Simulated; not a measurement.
# MgTe: other elements on the same sites

Computed with DFT r2SCAN, scalar-relativistic, plane waves, PAW. Run with 500 eV cutoff, 6×6×4 k-mesh, Gaussian smearing of 0.02 eV, no spin polarisation.

The relaxed crystal:

Space group P6_3mc (No. 186). a = 4.577 Å, b = 4.577 Å, c = 7.454 Å, α = 90.00°, β = 90.00°, γ = 120.00°
```json
{"atom": "Mg", "site": "2b", "symmetry": "3m.", "x": "0.3333", "y": "0.6667", "z": "0.9969"}
{"atom": "Te", "site": "2b", "symmetry": "3m.", "x": "0.3333", "y": "0.6667", "z": "0.3731"}
```

Each substitution replaces an element on all its sites; cell and atoms are then relaxed within the symmetry of the start. The crystals needn't be the stable forms of their compositions. Mesh and smearing follow each crystal's size and gap, and all runs are without spin polarisation. Gaps are generalised Kohn–Sham gaps over the whole zone.

Energies of formation count from the elements' standard states in the same functional (gases as molecules, bromine and mercury as crystals, carbon as graphite, phosphorus as black phosphorus), at zero temperature and without zero-point motion.

Spin-orbit coupling is left out, which matters for the bands and energies of heavy elements.

Task: Rank these by volume per atom, smallest first.
A. MgSe (Te→Se)
B. CuTe (Mg→Cu)
C. MgTe (the start)
D. MgS (Te→S)

Result: D (22.69 Å³), B (24.79 Å³), A (26.30 Å³), C (33.81 Å³).

Task: Rank them by formation energy in this structure, most negative first.
A. CuTe (Mg→Cu)
B. MgS (Te→S)
C. MgSe (Te→Se)
D. MgTe (the start)

Result: B (-1.655 eV/atom), C (-1.474 eV/atom), D (-1.062 eV/atom), A (-0.042 eV/atom).

Task: Rank them by gap, widest first.
A. MgTe (the start)
B. CuTe (Mg→Cu)
C. MgSe (Te→Se)
D. MgS (Te→S)

Result: D (4.14 eV), C (3.34 eV), A (3.16 eV), B (metal).

Time and hardware: 12 of the runs behind this took 7.6 s to 2.3 min of wall time each (median 20 s), on 1 to 10 threads of Intel Xeon 6975P-C (Granite Rapids) or Intel Xeon Platinum 8259CL (Skylake/Cascade Lake), where recorded. Launch command of the longest: `dft run input.yaml --threads 1 --pin off --max-ram 2560MiB --backend cpu --events-out ev --progress --plain --runs-dir out`. Some hosts were shared, so the times are rough. The program was a development build.
